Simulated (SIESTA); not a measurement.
LuAs:

```
Lu As
1.0
     0.00000    2.83819    2.83819
     2.83819    0.00000    2.83819
     2.83819    2.83819    0.00000
Lu As
1 1
Direct
  0.50000 0.50000 0.50000
  0.00000 0.00000 0.00000
```

The cell is a database's computed one.

| Property | Result |
| --- | --- |
| Program | SIESTA 5.4.2 |
| Task | single point |
| Functional | PBE |
| Potentials or basis | PseudoDojo 0.4 standard (PBE files) |
| Basis | DZP (energy shift 0.003 Ry; two zetas on semicore shells) |
| Grid cutoff | 500 Ry |
| Energy shift | 0.003 Ry |
| k mesh | 8 × 8 × 8 |
| Occupations | fermi-dirac, width 0.05 eV |
| Spin | no spin polarisation |

On this cell: pressure 1.1 GPa; largest force zero by symmetry; band gap on the k mesh none (metal or under the smearing width).

The same run follows on a disturbed copy (atoms moved at random, drawn with an rms of 0.05 Å):

```xyz
2
Lattice="0.0000 2.8382 2.8382 2.8382 0.0000 2.8382 2.8382 2.8382 0.0000" Properties=species:S:1:pos:R:3 pbc="T T T"
Lu    2.8381    2.8342    2.8276
As   -0.0785    0.0058   -0.0388
```

**Question.** What does the disturbed cell give?

**Answer.** The energy (extrapolated to zero smearing) moves by +10.6 meV/atom; pressure 1.3 GPa; largest force 0.507 eV/Å; band gap on the k mesh none (metal or under the smearing width).

Forces in eV/Å, atoms in the order of the input:
```
Lu  -0.474  0.062 -0.168
As   0.471 -0.062  0.169
```

Stress tensor (GPa, compression positive):
```
 1.71  0.07 -0.03
 0.07  1.00  0.04
-0.03  0.04  1.07
```

Caveats: the basis of atomic orbitals isn't converged, which shifts pressures, moduli and gaps.

Run times: of two timed runs behind this (PBE single point; inputs of 2 atoms), the shorter took 60 s of wall time and the longer 62 s, on one thread of Arm Neoverse V2. Launch command: `siesta LuAs.fdf > LuAs.out 2>&1`. The hosts were shared with other jobs, which can slow a run.
